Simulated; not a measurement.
**TaN on a mismatched substrate**

The calculation used DFT PBEsol, scalar-relativistic, plane waves, PAW. (420 eV cutoff, 12×12×12 k-mesh, Gaussian smearing of 0.10 eV, no spin polarisation)

The relaxed crystal:

```xyz
6
Lattice="5.1789 0.0000 0.0000 -2.5895 4.4851 0.0000 0.0000 0.0000 2.8960" Properties=species:S:1:pos:R:3 pbc="T T T"
Ta    0.0000    2.9901    1.4480
Ta    2.5895    1.4950    1.4480
Ta    0.0000    0.0000    0.0000
N     2.0372    0.0000    0.0000
N     1.5708    2.7208    0.0000
N    -1.0186    1.7643    0.0000
```

The a-b plane is strained alike in both directions, as on a substrate, while c and the atoms relax within the symmetry that the strain leaves. Stress is positive in compression; energies are free energies at the smearing used, per atom. In a metal the modulus and the response of c depend on the k mesh and the smearing, and in simple metals such as Al they can be off by tens of per cent.

Spin–orbit coupling is left out, which can shift energies with elements as heavy as these.

| strain (%) | c (Å) | σ in plane (GPa) | ΔE (meV/atom) |
| --- | --- | --- | --- |
| -3.0 | 2.9451 | 22.60 | 45.44 |
| -2.0 | 2.9279 | 14.57 | 19.77 |
| -1.0 | 2.9117 | 7.02 | 4.84 |
| +0.0 | 2.8960 | 0.00 | 0.00 |
| +1.0 | 2.8816 | -6.66 | 4.71 |
| +2.0 | 2.8688 | -12.98 | 18.60 |
| +3.0 | 2.8574 | -18.95 | 41.29 |

Question: Get the biaxial modulus twice, from the stresses and from the energies of the innermost pair.

Answer: From stress: M = −Δσ/Δε = (7.02 − (-6.66)) / 0.020 = 684 GPa. Two in-plane directions each store σε/2, so the energy density is Mε²: M = (mean ΔE)/(V ε²) = 4.78 meV / (11.211 Å³ × 0.010²) × 0.16022 GPa Å³/meV = 682 GPa. The two agree.

Question: How well does Mε², with M from the stresses, predict the outermost points?

Answer: 43.1 meV predicted against 45.4 computed at -3.0 %; 43.1 meV predicted against 41.3 computed at +3.0 %. Compression costs more than stretching, the usual sign of bonds that stiffen as they shorten.

Question: How does c respond, and up to what thickness can a film with 1 % or 2 % misfit stay coherent on a thick substrate?

Answer: c answers with ε_c = −0.52 ε. In an isotropic solid that ratio is 2ν/(1 − ν), so ν = r/(2 + r) = 0.21. A film of thickness h stores Mε²h per area, 68.4 mJ/m² per nm at 1 %. The Matthews–Blakeslee balance for pure edge misfit dislocations, h = b/(8πf(1 + ν)) × (ln(h/b) + 1), with b taken as the in-plane vector a = 5.18 Å, solved by iteration, gives 5.9 nm at f = 1 % and 2.0 nm at 2 %. This is an isotropic estimate in which the moduli cancel; the real Burgers vector, glide system, anisotropy and slow kinetics can shift it by a factor of a few, mostly upward.

Cost: 7 runs of about 19 core-minutes in all, on Arm Neoverse V2 (shared hosts).